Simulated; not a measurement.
Something may be wrong with this calculation of CsO.

File input.yaml:

```yaml
crystal:
  lattice:
    - [2.037513, -6.223262, 0.0]
    - [2.037513, 6.223262, 0.0]
    - [0.0, 0.0, 4.44976]
  atoms:
    - { symbol: Cs, position: [0.374935, 0.625065, 0.25] }
    - { symbol: Cs, position: [0.625065, 0.374935, 0.75] }
    - { symbol: O, position: [0.116821, 0.883179, 0.25] }
    - { symbol: O, position: [0.883179, 0.116821, 0.75] }
hamiltonian:
  xc: pbe
  pseudopotentials: { kind: paw }
kpoints:
  mp_grid: { grid: [4, 4, 4] }
scf:
  occupations: { method: fermi_dirac, width: 0.05 }
  max_iter: 75
output:
  forces: true
  stress: true
  eigenvalues: true
basis:
  ecutwfc: "40 Ry/bohr"
```

Potentials or basis: built-in PAW.

Run with:

```sh
$ dft run input.yaml --threads 2 --pin off --max-ram 5632MiB --backend cpu --events-out ev --progress --plain --runs-dir out
```

Output:

```text
Error: YAML parse error: error: line 24 column 12: unknown unit factor `Ry/bohr`
  --> <input>:24:12
   |
22 |   eigenvalues: true
23 | basis:
24 |   ecutwfc: "40 Ry/bohr"
   |            ^ unknown unit factor `Ry/bohr`
```

Q: Diagnose the run.

A: The program refused the input. The input holds a flaw that was put in on purpose: a cutoff in the wrong unit (basis.ecutwfc = 40 Ry/bohr).

The run behind this (4 atoms in its input) lasted 0.02 s of wall time on 2 threads of Arm Neoverse V2. The host was shared, so the time is rough. The program was a development build.
